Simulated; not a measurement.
# How much do the gradients of SiC with Ta replacing C depend on the method?

Cell: a supercell of SiC (zinc blende type, F-43m) built from a structure deposited in the COD, with the ions relaxed around the defect (PBE).

Space group F-43m (No. 216); a = 13.0740 Å.

| site | Wyckoff | site symmetry | x | y | z |
| --- | --- | --- | --- | --- | --- |
| Si1 | 16e | .3m | 0.3976 | 0.1024 | 0.3976 |
| Si3 | 24g | 2.mm | 0.7500 | 0.0835 | 0.7500 |
| Si5 | 48h | ..m | 0.7509 | 0.9167 | 0.5833 |
| Si14 | 4d | -43m | 0.7500 | 0.7500 | 0.7500 |
| Si18 | 16e | .3m | 0.0833 | 0.5833 | 0.9167 |
| Ta | 4a | -43m | 0.5000 | 0.0000 | 0.5000 |
| C29 | 48h | ..m | 0.6702 | 0.9977 | 0.6702 |
| C32 | 16e | .3m | 0.8333 | 0.8333 | 0.6667 |
| C36 | 16e | .3m | 0.1665 | 0.6665 | 0.8335 |
| C42 | 24f | 2.mm | 0.0000 | 0.6667 | 0.0000 |

One atom of each set is listed; the run and its k-mesh use a cell of 54 atoms with edges of 9.24, 9.24, 9.24 Å.

First run. All values are calculated (DFT, PBE, plane waves and PAW, scalar-relativistic, collinear spin, 420 eV cutoff, Γ-centred 3×3×3 k-points, Fermi–Dirac smearing 0.01 eV), not measured. Start moments as typed (μB): 1 on each Ta, none on the rest.

```tsv
site	V_zz (10²¹ V/m²)	η	m (μB)
Si1	-4.75	0.00	0.00
Si3	-1.46	0.53	0.00
Si5	-0.46	0.14	0.00
Si18	-0.036	0.00	0.00
Ta	0.00	–	0.13
C29	0.83	0.09	0.00
C32	0.085	0.00	0.00
C36	-0.16	0.00	0.00
C42	0.040	0.91	0.00
```

Second run. The same atoms and settings, except that the functional is r2SCAN and the cutoff is 500 eV.

Task: What does the second run give?

Result: 

```tsv
site	V_zz	η	change of V_zz	m (μB)
Si1	-5.23	0.00	-0.48	0.00
Si3	-1.46	0.49	0.00	0.00
Si5	-0.44	0.15	+0.02	0.00
Si18	-0.030	0.00	+0.01	0.00
Ta	0.00	–	0.00	-0.13
C29	0.89	0.22	+0.06	-0.01
C32	0.090	0.00	+0.01	0.00
C36	-0.14	0.00	+0.02	0.00
C42	-0.044	0.95	–	0.00
```

The largest change of V_zz along a kept axis is on Si1, from -4.75 to -5.23. In per cent, |V_zz| changes by +10 on Si (all sites that start above 2). On C42 the largest principal value lies along another axis in the second run, so the two V_zz can't be compared directly. Other sites without a gradient aren't listed.

The defect repeats with the cell of 54 atoms, so it feels its images: sites between two images don't show the values beside a lone defect, and zeros or small values of η there can come from the images' arrangement. The relaxation keeps the site symmetry -43m of the start, so the impurity can't leave its site; a distortion that would localise the partly filled state isn't explored. The defect cell has no gap above 0.1 eV on its mesh, so the values can hang on the smearing and the k-mesh. Without spin–orbit coupling the gradients at and beside Ta can be off by some per cent, at some sites by more.
For the first run: The cell keeps the host's lattice, where the PBE pressure is 11 GPa. The run lost most of its start moments on Ta; a state with other moments may lie lower.
For the second run: The program didn't check the stability of this electronic state in full, so a lower one may lie near. The cell keeps the host's lattice, where the r2SCAN pressure is 8 GPa. The run lost the sense of its start on Ta, where the moments end reversed; a state with other moments may lie lower.

Of two timed runs behind this (inputs of 54 atoms), the shorter took 2.8 min of wall time and the longer 3.6 min, on 4 threads of Arm Neoverse V1 or Arm Neoverse V2. Launch command: `dft run input.yaml --threads 4 --pin off --max-ram 8192MiB --backend cpu --events-out ev --progress --plain --runs-dir out`. The machines were shared with other jobs. The program was a development build.
